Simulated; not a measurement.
The system is MnPt.

```
Pt Mn
1.0
     2.83000    0.00000    0.00000
     0.00000    2.83000    0.00000
     0.00000    0.00000    3.66000
Pt Mn
1 1
Direct
  0.50000 0.50000 0.50000
  0.00000 0.00000 0.00000
```

```yaml
Program: an electronic-structure code
Task: single point
Functional: PBE
Potentials_or_basis: all-electron LAPW, scalar-relativistic
Cutoff: 266 eV (chosen from the basis error)
Basis_error_allowed: 0.001 eV/atom
k_mesh: 9 × 9 × 7
Occupations: fermi-dirac, width 0.05 eV
Spin: collinear spin, ferromagnetic start
Starting_moments: "[0.0, 4.0] μB"
```

On this cell: pressure 4.3 GPa; largest force under 0.003 eV/Å; net moment 4.16 μB per cell; site moments Pt +0.35; Mn +3.78 μB; band gap on the k mesh none (metal or under the smearing width).

The same run follows on a disturbed copy (atoms moved at random, drawn with an rms of 0.05 Å):

```
Pt Mn
1.0
     2.83000    0.00000    0.00000
     0.00000    2.83000    0.00000
     0.00000    0.00000    3.66000
Pt Mn
1 1
Direct
  0.51022 0.50719 0.50277
  0.00312 0.00425 0.99093
```

**Question.** What changes?

**Answer.** The energy (extrapolated to zero smearing) moves by +4.1 meV/atom; pressure 4.6 GPa; largest force 0.350 eV/Å; net moment 4.16 μB per cell; site moments Pt +0.35; Mn +3.77 μB; band gap on the k mesh none (metal or under the smearing width).

Forces on the atoms (eV/Å):
```
Pt  -0.088 -0.037 -0.337
Mn   0.088  0.037  0.337
```

Stress tensor (GPa, compression positive):
```
6.08 0.01 0.10
0.01 6.09 0.04
0.10 0.04 1.49
```

Time and hardware: of two timed runs behind this (PBE single point; inputs of 2 atoms), the shorter needed 72 s of wall time and the longer 7.3 min, on 2 threads of Intel Xeon at 2.5 GHz (Skylake/Cascade Lake). Launch command: `dft run input.yaml --threads 2 --pin off --max-ram 6144MiB --backend cpu --events-out ev --progress --plain --runs-dir out`. The hosts were shared, and the program was a development build.
